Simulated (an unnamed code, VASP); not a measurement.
SnS: VASP beside the unnamed code

INCAR

```
SYSTEM = SnS
  PREC = Accurate
  ENCUT = 520
  EDIFF = 1E-7
  ISMEAR = -1
  SIGMA = 0.05
  LREAL = .FALSE.
  LASPH = .TRUE.
  NELM = 100
  ALGO = Normal
  ISIF = 2
  LWAVE = .FALSE.
  LCHARG = .FALSE.
  GGA = PE
  NBANDS = 17
```

KPOINTS

```
Automatic mesh
0
G
  7 7 7
  0 0 0
```

The input POSCAR:

```
SnS
1.0
    0.0000000000      3.3291806502      3.3291806502
    3.3291806502      0.0000000000      3.3291806502
    3.3291806502      3.3291806502      0.0000000000
Sn S
1 1
Direct
    0.0000000000      0.0000000000      0.0000000000
    0.2500000000      0.2500000000      0.2500000000
```

File input.yaml:

```yaml
crystal:
  lattice:
    - [0.0, 3.3291806502, 3.3291806502]
    - [3.3291806502, 0.0, 3.3291806502]
    - [3.3291806502, 3.3291806502, 0.0]
  atoms:
    - { symbol: Sn, position: [0.0, 0.0, 0.0] }
    - { symbol: S, position: [0.25, 0.25, 0.25] }
hamiltonian:
  xc: pbe
  pseudopotentials: { kind: paw }
kpoints:
  mp_grid: { grid: [7, 7, 7] }
scf:
  occupations: { method: fermi_dirac, width: 0.05 }
output:
  forces: true
  stress: true
  eigenvalues: true
```

Change from the starting cell: volume scaled by 1.06.

Alike in both runs: task single point; functional PBE; k mesh 7 × 7 × 7; occupations fermi-dirac, width 0.05 eV; no spin polarisation.

```csv
,VASP,unnamed code
version,VASP 6.6.1,unnamed code
potentials or method,"VASP PAW PBE potentials, release 64 (Sn_d, S)",unnamed-code PAW
plane-wave cutoff (eV),520,420
valence electrons in the cell,20,20
```

```csv
,VASP,unnamed code,unnamed code less VASP
gap on the k mesh at the Fermi level (eV),0.56,0.56,-0.001
least direct gap on the mesh (eV),0.92,0.92,-0.001
pressure (GPa),-1.9,-1.9,+0.03
```

Caveats: spin-orbit coupling is left out, which moves the levels of the heavy elements; an odd mesh through Γ misses points on the zone boundary, where band edges often lie (VASP); odd divisions of the mesh miss points on the zone boundary, where band edges often lie, so the gap on the mesh can be too wide (unnamed code).

Cost of the runs:

|  | VASP | unnamed code |
| --- | --- | --- |
| wall time | not given | 1.4 s |
| run on | 1 core | 2 threads |
| processor | AMD EPYC 7R43 (Zen 3) | Arm Neoverse V1 |
| launch command | `mpirun -np 1 vasp_std > vasp.out` | `dft run input.yaml --threads 2 --pin off --max-ram 5120MiB --backend cpu --events-out ev --progress --plain --runs-dir out` |

Each time is that of a single run on a host shared with other jobs, which can slow it. A run may also have computed things that aren't shown. The unnamed code was a development build.
